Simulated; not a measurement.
# BaZnO2: properties at the relaxed cell

This session takes BaZnO2 and sets out to relax it again with other functionals.

Computed with an electronic-structure code (DFT PBE, scalar-relativistic, plane waves, PAW, unless a step's input says otherwise).

## Step 1: The starting structure

Symmetry: P3_121, No. 152, trigonal system. The conventional cell has a = 5.935 Å, b = 5.935 Å, c = 6.790 Å, α = 90.00°, β = 90.00°, γ = 120.00°. Ba (site symmetry 2) is surrounded by 6 O at 2.66 to 3.02 Å. Zn (site symmetry 2) is surrounded by 4 O at 1.94 to 2.06 Å. 

Structure file:

```xyz
12
Lattice="5.9349 0.0000 0.0000 -2.9674 5.1398 0.0000 0.0000 0.0000 6.7903" Properties=species:S:1:pos:R:3 pbc="T T T"
Ba    3.8850    0.0000    5.6586
Ba   -1.9425    3.3645    1.1317
Ba    1.0249    1.7752    3.3952
Zn    3.4733    0.0000    2.2634
Zn   -1.7367    3.0080    4.5269
Zn    1.2308    2.1318    0.0000
O     2.1338    0.6236    0.8303
O     4.3280    1.5361    3.0937
O     2.4406    2.9801    5.3572
O    -0.5268    2.1597    5.9600
O    -0.8337    4.5162    3.6966
O     1.3605    3.6037    1.4331
```

This cell was relaxed beforehand with the same method: volume 17.26 Å³/atom, gap on the mesh 2.38 eV.

## Step 2: Relaxing with LDA

Input file input.yaml:

```yaml
crystal:
  lattice:
    - [5.9348911342, 0.0, 0.0]
    - [-2.9674455671, 5.1397664909, 0.0]
    - [0.0, 0.0, 6.7903011951]
  atoms:
    - { symbol: Ba, position: [0.6546079028, 0.0, 0.8333333333] }
    - { symbol: Ba, position: [0.0, 0.6546079028, 0.1666666667] }
    - { symbol: Ba, position: [0.3453920972, 0.3453920972, 0.5] }
    - { symbol: Zn, position: [0.5852377028, 0.0, 0.3333333333] }
    - { symbol: Zn, position: [0.0, 0.5852377028, 0.6666666667] }
    - { symbol: Zn, position: [0.4147622972, 0.4147622972, 0.0] }
    - { symbol: O, position: [0.4201895517, 0.1213244632, 0.1222788492] }
    - { symbol: O, position: [0.8786755368, 0.2988650885, 0.4556121825] }
    - { symbol: O, position: [0.7011349115, 0.5798104483, 0.7889455159] }
    - { symbol: O, position: [0.1213244632, 0.4201895517, 0.8777211508] }
    - { symbol: O, position: [0.2988650885, 0.8786755368, 0.5443878175] }
    - { symbol: O, position: [0.5798104483, 0.7011349115, 0.2110544841] }
basis:
  ecutwfc: 420
kpoints:
  mp_grid: { grid: [6, 6, 4] }
hamiltonian:
  xc: lda
scf:
  occupations: { method: gaussian, width: 0.02 }
output:
  forces: true
  stress: true
  eigenvalues: true
relax:
  adjacent_minimum: "off"
  f_tol: 0.005
  max_steps: 50
  cell: { stress_tol: 0.05 }
```

The program printed:

```text
Warning: RAYON_NUM_THREADS=2 ignored (pool sized by the plan → 2); use --threads N
Engine: dft, x86_64-unknown-linux-gnu
Pseudopotentials: kind: paw
Pseudopotential: Ba, paw, valence charge 10, recommended cutoff 420 eV (normal), Ba.paw
Pseudopotential: Zn, paw, valence charge 12, recommended cutoff 420 eV (normal), Zn.paw
Pseudopotential: O, paw, valence charge 6, recommended cutoff 420 eV (normal), O.paw
Functional definition: SPW92
  exchange = slater_x
  correlation = pw_c
Crystal: 12 atoms, lattice volume = 207.131 Å³
Basis set: ecut = 420 eV, 4067 PW (Γ)
Bands: 63, of which v1, the nominal top of the filled ones, is band 51 counted from 1 (50 counted from 0)
Symmetry: 6 space group operations
Space group: P3121 (ITA 152), of the structure as read, at distance tolerance 5.9e-5 Å
k-points: 24 of 144 (time reversal used)
Non-local potential: Ba, projectors of the file, l = 0: 3, l = 1: 2, l = 2: 2, l = 3: 2
Non-local potential: Zn, projectors of the file, l = 0: 2, l = 1: 2, l = 2: 3, l = 3: 1
Non-local potential: O, projectors of the file, l = 0: 2, l = 1: 2, l = 2: 1
PAW form: soft (Blöchl's): semilocal exchange-correlation on the pseudo side does not see the compensation charge
PAW frozen core: Ba, regenerated for the run's functional, and the local potential with it (the file was generated under x = pbe(κ = 0.804, μ = 0.2195149727645171), c = pbe(β = 0.06672455060314922))
PAW frozen core: Zn, regenerated for the run's functional, and the local potential with it (the file was generated under x = pbe(κ = 0.804, μ = 0.2195149727645171), c = pbe(β = 0.06672455060314922))
PAW frozen core: O, regenerated for the run's functional, and the local potential with it (the file was generated under x = pbe(κ = 0.804, μ = 0.2195149727645171), c = pbe(β = 0.06672455060314922))
PAW one-centre angular grid: Ba, 194 points (default); XC on 64 Gauss nodes
PAW one-centre angular grid: Zn, 590 points (default); XC on 64 Gauss nodes
PAW one-centre angular grid: O, 110 points (default); XC on 64 Gauss nodes
Initial density: superposition of atomic densities (neutral atoms: chi_scale 0, normalization atom), corrected by the library's trained network
Initial wavefunctions: pseudopotential atomic-orbital guess
Functional: x = slater, c = lda
SCF iter   1: F=—  HF=-30419.271725 eV  |F-HF|=—  |Δ(HF+E_count)|=         —  Δρ=1.52e-2  dr2=4.52e-1  ethr=1.77e-3  ⟨swp⟩=7.6  Hψ=7162  notcnv=0  defer=19
preconditioner: auto → Resta (q_TF=auto, 2.424 Å⁻¹)  ε∞=5.2  [insulator: Δε(μ)=2.085 eV  Ē_g=12.677 eV  σ=0.020 eV  W_gap=1.00  n_scr=52 (ndim 8)  ℏωp=26.1 eV  f_vac=0.064  D(μ)=0.00/eV (n_scr^D=0)  ε∞_Penn≈5.2]
SCF iter   2: F=—  HF=-30419.169319 eV  |F-HF|=—  |Δ(HF+E_count)|=   1.02e-1  Δρ=5.12e-3  dr2=2.33e-2  ethr=4.43e-4  ⟨swp⟩=2.8  Hψ=3169  notcnv=0  defer=124
SCF iter   3: F=—  HF=-30419.163338 eV  |F-HF|=—  |Δ(HF+E_count)|=   5.98e-3  Δρ=1.79e-3  dr2=4.04e-3  ethr=2.28e-5  ⟨swp⟩=2.1  Hψ=2663  notcnv=0  defer=124
SCF iter   4: F=—  HF=-30419.162403 eV  |F-HF|=—  |Δ(HF+E_count)|=   9.35e-4  Δρ=5.79e-4  dr2=3.84e-4  ethr=3.96e-6  ⟨swp⟩=2.0  Hψ=2038  notcnv=0  defer=124
SCF iter   5: F=—  HF=-30419.162226 eV  |F-HF|=—  |Δ(HF+E_count)|=   1.77e-4  Δρ=1.50e-4  dr2=4.20e-5  ethr=3.77e-7  ⟨swp⟩=2.0  Hψ=2180  notcnv=0  defer=124
SCF iter   6: F=—  HF=-30419.162371 eV  |F-HF|=—  |Δ(HF+E_count)|=   1.45e-4  Δρ=5.00e-5  dr2=6.00e-6  ethr=4.12e-8  ⟨swp⟩=2.1  Hψ=2240  notcnv=0  defer=124
SCF iter   7: F=—  HF=-30419.162371 eV  |F-HF|=—  |Δ(HF+E_count)|=   1.98e-7  Δρ=7.97e-6  dr2=2.37e-7  ethr=5.88e-9  ⟨swp⟩=2.0  Hψ=1968  notcnv=0  defer=124
SCF iter   8: F=-30419.162371 eV  HF=-30419.162371 eV  |F-HF|=6.17e-9  |Δ(HF+E_count)|=   9.17e-8  Δρ=2.59e-6  dr2=2.62e-8  ethr=9.80e-11  ⟨swp⟩=11.2  Hψ=7292  notcnv=0
SCF 1 converged in 8 iterations: F = -30419.162371 eV  dr2 = 2.62e-8
relax step   1: F+E_penalty+E_count = -30419.16237128 eV  Δ(F+E_penalty+E_count) = +0.000e0 eV  max|allowed force component| = 1.580e-1 eV/Å  Δτ_max = 0.0000 Å  P = -7.554 GPa  Ω = 207.131 Å³  (8 SCF iters, dr2 threshold 1.00e-7 eV, accepted)
[... from here on, the SCF cycles and remarks between the steps are left out ...]
relax step   2: F+E_penalty+E_count = -30419.33759265 eV  Δ(F+E_penalty+E_count) = -1.752e-1 eV  max|allowed force component| = 5.905e-1 eV/Å  Δτ_max = 0.0946 Å  P = +3.383 GPa  Ω = 184.757 Å³  energy of the carried Pulay correction = +7.990e-2 eV  (8 SCF iters, dr2 threshold 1.20e-6 eV, accepted)
relax step   3: F+E_penalty+E_count = -30419.59426405 eV  Δ(F+E_penalty+E_count) = -2.567e-1 eV  max|allowed force component| = 1.575e-1 eV/Å  Δτ_max = 0.0978 Å  P = -1.355 GPa  Ω = 193.065 Å³  energy of the carried Pulay correction = +4.919e-2 eV  (8 SCF iters, dr2 threshold 1.20e-6 eV, accepted)
relax step   4: F+E_penalty+E_count = -30419.61946236 eV  Δ(F+E_penalty+E_count) = -2.520e-2 eV  max|allowed force component| = 8.923e-2 eV/Å  Δτ_max = 0.0149 Å  P = -0.658 GPa  Ω = 192.009 Å³  energy of the carried Pulay correction = +5.302e-2 eV  (6 SCF iters, dr2 threshold 1.20e-6 eV, accepted)
relax step   5: F+E_penalty+E_count = -30419.63457964 eV  Δ(F+E_penalty+E_count) = -1.512e-2 eV  max|allowed force component| = 2.406e-2 eV/Å  Δτ_max = 0.0268 Å  P = +0.068 GPa  Ω = 190.970 Å³  energy of the carried Pulay correction = +5.681e-2 eV  (6 SCF iters, dr2 threshold 1.20e-6 eV, accepted)
relax step   6: F+E_penalty+E_count = -30419.63428898 eV  Δ(F+E_penalty+E_count) = +2.907e-4 eV  max|allowed force component| = 2.346e-3 eV/Å  Δτ_max = 0.0013 Å  P = -0.002 GPa  Ω = 191.100 Å³  energy of the carried Pulay correction = +5.633e-2 eV  (6 SCF iters, dr2 threshold 3.62e-8 eV, accepted)
relax step   7: F+E_penalty+E_count = -30419.59548439 eV  Δ(F+E_penalty+E_count) = +3.880e-2 eV  max|allowed force component| = 4.090e-3 eV/Å  Δτ_max = 0.0000 Å  P = -0.340 GPa  Ω = 191.100 Å³  stress off target by 3.45e-1 GPa  SCF on the basis re-selected at this cell (its energy is not comparable with the rows above)  (7 SCF iters)
relax step   8: F+E_penalty+E_count = -30419.59828877 eV  Δ(F+E_penalty+E_count) = -2.804e-3 eV  max|allowed force component| = 1.564e-3 eV/Å  Δτ_max = 0.0017 Å  P = -0.008 GPa  Ω = 190.506 Å³  energy of the carried Pulay correction = +2.144e-3 eV  (6 SCF iters, dr2 threshold 2.98e-7 eV, accepted)
relax step   9: F+E_penalty+E_count = -30419.59613748 eV  Δ(F+E_penalty+E_count) = +2.151e-3 eV  max|allowed force component| = 1.606e-3 eV/Å  Δτ_max = 0.0000 Å  P = -0.019 GPa  Ω = 190.506 Å³  stress off target by 2.00e-2 GPa  SCF on the basis re-selected at this cell (its energy is not comparable with the rows above)  (6 SCF iters)
basis re-selected at this cell: Δ(F+E_penalty+E_count) = +2.151e-3 eV, ΔP = -0.010 GPa vs the last step (what re-selecting the basis moved, of the pressure what is left beyond the Pulay correction that the steps carried, after the strain that the cell walked since its last selection, with what the two solves' SCF thresholds leave and, on support functions, any second-order correction that the steps lacked; it is no measure of the basis error at this ecutwfc). This SCF's stress stands 2.00e-2 GPa from its target on what of the cell is left free (relax.cell.stress_tol is 5.00e-2 GPa) and its largest allowed force component is 1.61e-3 eV/Å (relax.f_tol is 5.00e-3 eV/Å): within both
SCF converged after 6 iterations
Free energy (F): -30419.596137 eV
Harris-Foulkes:  -30419.596137 eV  (|F-HF|=1.09e-11)
Internal energy: -30419.596137 eV  (E = F + TS)
E sigma→0 (E₀):  -30419.596137 eV
Fermi energy:    9.286688 eV
--- Per-component energies (eV) ---
  E_band       = 77.980969
  E_kinetic    = 1955.648603
  E_local      = -8925.193838  (includes V_loc(G=0)·N_el)
  E_nonlocal   = 2342.004671
  E_hartree    = 3691.159201
  E_xc         = -1349.001078
  E_vxc        = -1136.412284  (∫ρ·V_xc dr)
  E_paw        = -21330.649178  (= ΣΔE_a)
  E_vpaw       = -1540.397919  (= ΣTr[D̂ρ^β])
  E_aug_tail   = 0.013713  (compensation charges beyond the density's cutoff)
  E_ewald      = -6809.678732
  E_core_change = 6.100500  (= ΣΔE_core)
  E_smearing   = -0.000000  (= −TS)
  E_closure    = -0.000000  (closes the sum)
  Σ components = -30419.596137   (vs F -30419.596137, Δ=0.00e0)
--- Forces (eV/Å), atoms counted from 1 ---
  atom   1  Ba     0.00107094     0.00000000     0.00000000
  atom   2  Ba    -0.00053547     0.00092746     0.00000000
  atom   3  Ba    -0.00053547    -0.00092746    -0.00000000
  atom   4  Zn     0.00160613     0.00000000     0.00000000
  atom   5  Zn    -0.00080307     0.00139095     0.00000000
  atom   6  Zn    -0.00080307    -0.00139095    -0.00000000
  atom   7  O     -0.00076816    -0.00051086     0.00038455
  atom   8  O      0.00082650    -0.00040981     0.00038455
  atom   9  O     -0.00005834     0.00092067     0.00038455
  atom  10  O     -0.00005834    -0.00092067    -0.00038455
  atom  11  O     -0.00076816     0.00051086    -0.00038455
  atom  12  O      0.00082650     0.00040981    -0.00038455
  max |Σ_I F_I| component: 3.26e-17 eV/Å
--- Stress (GPa, compression-positive) ---
       -0.018080      -0.000000      -0.000000
        0.000000      -0.018080      -0.000000
       -0.000000      -0.000000      -0.020034
  P = ⅓ Tr σ = -0.0187 GPa (-0.187 kbar)
--- Band table (eV; the first three rows and the last of 24) ---
  k-point 0: bands = ["-17.2227", "-17.0214", "-17.0214", "-8.3855", "-8.3425", "-8.3425", "-8.0834", "-8.0834", "-7.9248", "-2.9569", "-2.6860", "-2.5489", "-2.5489", "-2.3981", "-2.3981", "-2.3306", "-1.9488", "-1.9488", "2.3622", "2.3622", "2.4079", "2.4730", "2.4730", "2.5305", "2.9954", "2.9954", "3.0965", "3.2884", "3.2884", "3.3697", "3.5200", "3.5200", "3.6145", "4.1486", "4.1486", "5.4193", "5.7657", "5.9564", "5.9564", "6.7876", "6.7876", "7.0030", "7.0659", "7.0659", "7.1264", "7.1264", "7.1549", "7.3851", "7.8013", "8.0212", "8.0212", "10.5520", "12.1161", "12.1161", "13.2463", "13.2463", "13.4866", "13.8437", "13.8437", "14.1857", "15.5913", "15.5913", "15.6627"]
[... 3 lines left out ...]
--- Relaxed structure (7 steps of the walk, 7 accepted, 2 SCFs on fresh bases) ---
  F+E_penalty+E_count = -30419.59613748 eV   max|allowed force component| = 1.606e-3 eV/Å   (the final SCF, on the basis selected at the relaxed cell)
  cell:  # Å, volume = 190.5056 Å³
    - [5.773975080105212, -1.2878944019668002e-34, -4.2150341681632484e-17]
    - [-2.886987540052606, 5.000409100189404, 2.107517084081624e-17]
    - [-4.8225571290716463e-17, -4.648399853274576e-33, 6.598228662697566]
  atoms:
    - { symbol: Ba, position: [0.6540739114233229, 1.9336520310864041e-19, 0.8333333333333336] }
    - { symbol: Ba, position: [1.1241434089420437e-16, 0.6540739114233232, 0.16666666666666666] }
    - { symbol: Ba, position: [0.34592608857667717, 0.3459260885766772, 0.5000000000000001] }
    - { symbol: Zn, position: [0.5848716046799068, 1.9336520310864041e-19, 0.33333333333333337] }
    - { symbol: Zn, position: [5.568153726754881e-18, 0.5848716046799068, 0.6666666666666667] }
    - { symbol: Zn, position: [0.41512839532009327, 0.4151283953200933, -1.136987305374501e-22] }
    - { symbol: O, position: [0.42200666600878406, 0.12370301189402029, 0.12473961981624639] }
    - { symbol: O, position: [0.8762969881059797, 0.2983036541147637, 0.4580729531495798] }
    - { symbol: O, position: [0.7016963458852364, 0.5779933339912161, 0.7914062864829131] }
    - { symbol: O, position: [0.12370301189402033, 0.42200666600878406, 0.8752603801837538] }
    - { symbol: O, position: [0.29830365411476367, 0.8762969881059799, 0.5419270468504204] }
    - { symbol: O, position: [0.577993333991216, 0.7016963458852363, 0.208593713517087] }
```

Run time: 2.1 min. Hardware: 2 threads of an x86-64 CPU, shared host; peak memory 0.67 GiB.

The steps of the relaxation:

```csv
step,E - E(step 1) (eV/cell),largest force component (eV/Å),pressure (GPa),volume (Å³)
1,0.0000,0.1580,-7.55,207.13
2,-0.1752,0.5905,3.38,184.76
3,-0.4319,0.1575,-1.36,193.07
4,-0.4571,0.0892,-0.66,192.01
5,-0.4722,0.0241,0.07,190.97
6,-0.4719,0.0023,0.00,191.10
7,-0.4331,0.0041,-0.34,191.10
8,-0.4359,0.0016,-0.01,190.51
9,-0.4338,0.0016,-0.02,190.51
```

Step 1 is the start. Steps 7, 9 each repeat the geometry before them on a plane-wave basis chosen anew, so the energy can jump there without any move.

|  | before | after | change |
| --- | --- | --- | --- |
| a (Å) | 5.935 | 5.774 | -2.7 % |
| b (Å) | 5.935 | 5.774 | -2.7 % |
| c (Å) | 6.790 | 6.598 | -2.8 % |
| volume (Å³/atom) | 17.26 | 15.88 | -8.0 % |
| shortest distance (Å) | 1.944 | 1.891 | -2.7 % |
| space group (0.01 Å) | P3_121 | P3_121 | same |

The run keeps the 6 symmetry operations of the start, so it could not have lowered the symmetry.

[end of part 1 of 2]
